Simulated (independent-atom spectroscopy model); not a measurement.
# YFe₂Si₂: X-ray fluorescence

Material: YFe₂Si₂, density 5.791 g/cm³ (from a DFT-relaxed cell). Calculated with the Sherman equation for a thick sample under monochromatic light: primary fluorescence only, ideal detector. Only a fixed set of main lines is modelled (Kα, Kβ; from Sc Lℓ, Lη, Lα, Lβ1-4,6,15, Lγ1-3; from Gd Mα and Mβ, which are rough), and Siegbahn partners within 80 eV are merged at their weighted mean. Lines under 1 keV or 0.3 % are left out.

Input settings:

```yaml
task: "xrf"
elements: ["Y", "Fe", "Si"]
counts: [1, 2, 2]
density: 5.791   # g/cm^3
photon_energy: 20.216   # keV
incidence_angle: 90   # deg
take_off_angle: 30   # deg
```

Conditions: 20.216 keV photons, incidence 90°, take-off 30° from the surface.

```tsv
energy (keV)	assignment	relative intensity	depth (μm)
6.400	Fe Kα1,2	8.6	5.6
7.058	Fe Kβ1,3	1.5	7.1
14.933	Y Kα1,2	100.0	16
16.734	Y Kβ1,3	19.7	20
17.013	Y Kβ2	2.8	20
```

The depth is the 1/e sampling depth of each line in this geometry.

No peak is listed for Si: its lines are not excited, lie outside the range or fall under the cut.
